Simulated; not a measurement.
# TaO2F: the cost of one run

Program: an electronic-structure code. Level of theory: DFT PBE, scalar-relativistic, plane waves, PAW. These are calculated values, not measurements.

## 1. Starting point

It takes space group P4/mmm (No. 123, tetragonal). Conventional cell: a = 3.889 Å, b = 3.889 Å, c = 4.109 Å, α = 90.00°, β = 90.00°, γ = 90.00°. Around Ta (site symmetry 4/mmm) lie 4 O at 1.94 Å and 2 F at 2.05 Å. O (site symmetry mmm) is surrounded by 2 Ta at 1.94 Å. Around F (site symmetry 4/mmm) lie 2 Ta at 2.05 Å.

As a file:

```cif
data_structure
_symmetry_space_group_name_H-M 'P4/mmm'
_symmetry_Int_Tables_number 123
_cell_length_a 3.8890
_cell_length_b 3.8890
_cell_length_c 4.1091
_cell_angle_alpha 90.000
_cell_angle_beta 90.000
_cell_angle_gamma 90.000
_cell_volume 62.15
loop_
_atom_site_label
_atom_site_type_symbol
_atom_site_symmetry_multiplicity
_atom_site_Wyckoff_symbol
_atom_site_fract_x
_atom_site_fract_y
_atom_site_fract_z
_atom_site_occupancy
Ta1 Ta 1 a 0.00000 0.00000 0.00000 1
O1 O 2 f 0.00000 0.50000 0.00000 1
F1 F 1 b 0.00000 0.00000 0.50000 1
```

The structure comes from the Materials Project (structure only).

## 2. Probe: one point at the start

File input.yaml:

```yaml
crystal:
  lattice:
    - [3.88904, 0.0, 0.0]
    - [0.0, 3.88904, 0.0]
    - [0.0, 0.0, 4.109096]
  atoms:
    - { symbol: Ta, position: [0.0, 0.0, 0.0] }
    - { symbol: O, position: [0.0, 0.5, 0.0] }
    - { symbol: O, position: [0.5, 0.0, 0.0] }
    - { symbol: F, position: [0.0, 0.0, 0.5] }
basis:
  ecutwfc: 420
kpoints:
  mp_grid: { grid: [6, 6, 4] }
hamiltonian:
  xc: pbe
scf:
  occupations: { method: gaussian, width: 0.1 }
output:
  forces: true
  stress: true
  eigenvalues: true
```

Q: Estimate wall time and peak memory on 1 thread of an Arm CPU, shared host.

About 2.2 s, with a peak of 0.32 GiB.
